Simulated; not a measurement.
Li₅SbO₅: relaxation

input.yaml:

```yaml
crystal:
  lattice:
    - [0.0, 3.970712, 0.0]
    - [4.845784, -1.985356, 0.0]
    - [1.883208, 0.0, -5.456869]
  atoms:
    - { symbol: Li, position: [0.307, 0.614, 0.853] }
    - { symbol: Li, position: [0.693, 0.386, 0.147] }
    - { symbol: O, position: [0.1426, 0.2852, 0.1736] }
    - { symbol: O, position: [0.8574, 0.7148, 0.8264] }
    - { symbol: Sb, position: [0.0, 0.0, 0.0] }
    - { symbol: O, position: [0.1576, 0.3152, 0.686] }
    - { symbol: O, position: [0.8424, 0.6848, 0.314] }
    - { symbol: Li, position: [0.0, 0.0, 0.5] }
    - { symbol: Li, position: [0.286, 0.572, 0.346] }
    - { symbol: Li, position: [0.714, 0.428, 0.654] }
    - { symbol: O, position: [0.5, 0.0, 0.0] }
  symmetry: { tolerance: 0.0003 }
kpoints:
  mp_grid: { grid: [5, 5, 4], shift: [0, 0, 0] }
magnetization:
  spin_polarized: false
scf:
  occupations: { method: fermi_dirac }
  lower_state_search: "off"
hamiltonian:
  pseudopotentials: { kind: paw }
  xc: pbe
basis:
  ecutwfc: 420
  fft_grid_basis: typed
relax:
  max_steps: 40
  cell: { p_target: 0.0 }
output:
  forces: true
  stress: true
  eigenvalues: true
  populations: true
  elf: true
  write_potential: true
  volumetric_format: npy
  dos:
    e_range: [-12, 8]
    de: 0.05
    projected: { site_lists: { Li: [Li], O: [O], Sb: [Sb] } }
  write_density: true
  bader: false
checkpoint:
  read: saved_state
```

The command:

```bash
dft run input.yaml --threads 2 --pin off --max-ram 3584MiB --backend cpu --events-out ev --progress --plain --runs-dir out
```

Origin of the cell: a database entry, scaled a little.

The smearing width isn't typed, so it takes its default of 0.1 eV.

The saved state is a converged single point of the same cell.

Steps («new basis» is an SCF on plane waves selected anew at the same cell):

| step | ΔF (meV/atom) | max force component (eV/Å) | P (GPa) | volume (Å³) | SCF iterations | step was |
| --- | --- | --- | --- | --- | --- | --- |
| 1 | 0.0 | 0.925 | 7.41 | 105.00 | 6 | accepted |
| 2 | -11.1 | 0.151 | 2.24 | 107.96 | 8 | accepted |
| 3 | -12.3 | 0.095 | 0.14 | 109.81 | 7 | accepted |
| 4 | -12.6 | 0.088 | 0.16 | 109.57 | 6 | accepted |
| 5 | -12.7 | 0.023 | 0.03 | 109.93 | 6 | accepted |
| 6 | -12.7 | 0.009 | 0.00 | 109.93 | 5 | accepted |
| 7 | -14.7 | 0.009 | 0.33 | 109.93 | 8 | new basis |
| 8 | -14.7 | 0.001 | 0.03 | 110.26 | 5 | accepted |
| 9 | -14.7 | 0.000 | 0.00 | 110.29 | 5 | accepted |
| 10 | -14.8 | 0.000 | 0.01 | 110.29 | 6 | new basis |

Before:

Space group C2/m (No. 12); the run's cell has a = 3.971 Å, b = 5.237 Å, c = 5.773 Å, α = 72.43°, β = 90.00°, γ = 112.28°. Shortest distances: Li–O 1.94 Å, O–Sb 1.95 Å, Li–Li 2.60 Å, O–O 2.75 Å, Li–Sb 2.82 Å.

After:

Space group C2/m (No. 12); the run's cell has a = 4.065 Å, b = 5.303 Å, c = 5.860 Å, α = 72.42°, β = 90.00°, γ = 112.54°. Shortest distances: Li–O 1.96 Å, O–Sb 1.99 Å, Li–Li 2.63 Å, O–O 2.80 Å, Li–Sb 2.88 Å.

```
CELL_PARAMETERS angstrom
0.00000 4.06534 0.00000
4.89843 -2.03267 -0.00562
1.91000 0.00000 -5.54050
ATOMIC_POSITIONS crystal
Li 0.31093 0.62186 0.86133
Li 0.68907 0.37814 0.13867
O 0.14386 0.28771 0.17496
O 0.85614 0.71229 0.82504
Sb 0.00000 0.00000 0.00000
O 0.15828 0.31656 0.68253
O 0.84172 0.68344 0.31747
Li 0.00000 0.00000 0.50000
Li 0.28695 0.57391 0.34305
Li 0.71305 0.42609 0.65695
O 0.50000 0.00000 0.00000
```

| Item | Value |
| --- | --- |
| Free energy lowered by | 14.8 meV/atom |
| Volume change | 5.04 % |
| Final pressure | 0.01 GPa |
| Relaxation steps listed | 10 |
| Formation energy (elements under the same functional, gases as molecules, uncorrected) | -1.862 eV/atom |
| Gap on the mesh | 3.02 eV |

Caveats: no spin-orbit coupling, though heavy elements are present; the relaxation held the start's symmetry, so the end may be a saddle point.

The run took 44 s on 2 threads of Arm Neoverse V2, with other jobs on the host, peak memory 0.46 GiB, from a saved density.
